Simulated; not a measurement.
**PtS: changing the pressure**

The cell as given:

The structure is tetragonal, space group P4_2/mmc (No. 131). The conventional cell has a = 3.494 Å, b = 3.494 Å, c = 6.116 Å, α = 90.00°, β = 90.00°, γ = 90.00°. Pt (site symmetry mmm) has 4 S at 2.32 Å as nearest neighbours. Around S (site symmetry -4m2) lie 4 Pt at 2.32 Å.

The cell comes from a database or a generator and needn't be the stable form of this composition.

Kept alike: task relaxation of cell and atoms; functional PBEsol; k mesh 8 × 8 × 5; occupations fermi-dirac, width 0.05 eV; no spin polarisation. Program: an electronic-structure code, all-electron LAPW, scalar-relativistic. The mesh is that of the run's cell of 4 atoms. No spin-orbit coupling.

| run | volume (Å³/atom) | first edge of the run's cell (Å) | third edge of the run's cell (Å) |
| --- | --- | --- | --- |
| A | 17.715 | 3.416 | 6.073 |
| B | 18.326 | 3.476 | 6.067 |
| C | 16.297 | 3.261 | 6.131 |
| D | 17.189 | 3.361 | 6.085 |

The relaxations keep at least the cell's symmetry (P4_2/mmc). Runs of this series that gave no sound value for these columns are left out. The runs follow the start's structure, whether or not it is the stable one at these pressures. P is the pressure aimed at, which the runs meet within some hundredths to tenths of a GPa.

Problem. The runs differ in the pressure alone: 0; 5; 10; 20 GPa. Which run is which?

Solution. Run A is 5 GPa; run B is 0 GPa; run C is 20 GPa; run D is 10 GPa. The volume falls from 18.326 to 16.297 Å³/atom between 0 and 20 GPa. The volume falls ever more slowly, since the solid stiffens under load. At the pressures aimed at, which the runs meet within some tenths of a GPa, the step from 0 to 5 GPa gives a mean bulk modulus near 147 GPa, the last step 188 GPa. The first edge of the run's cell falls from 3.476 to 3.261 Å between 0 and 20 GPa. The third edge of the run's cell rises from 6.067 to 6.131 Å between 0 and 20 GPa.

Run times: 4 timed runs behind this (PBEsol cell relaxation; inputs of 4 atoms) took 2 to 3 min of wall time each, on 2 threads of Intel Xeon at 2.5 GHz (Skylake/Cascade Lake). Launch command: `dft run input.yaml --threads 2 --pin off --max-ram 8192MiB --backend cpu --events-out ev --progress --plain --runs-dir out`. The hosts were shared, and the program was a development build.
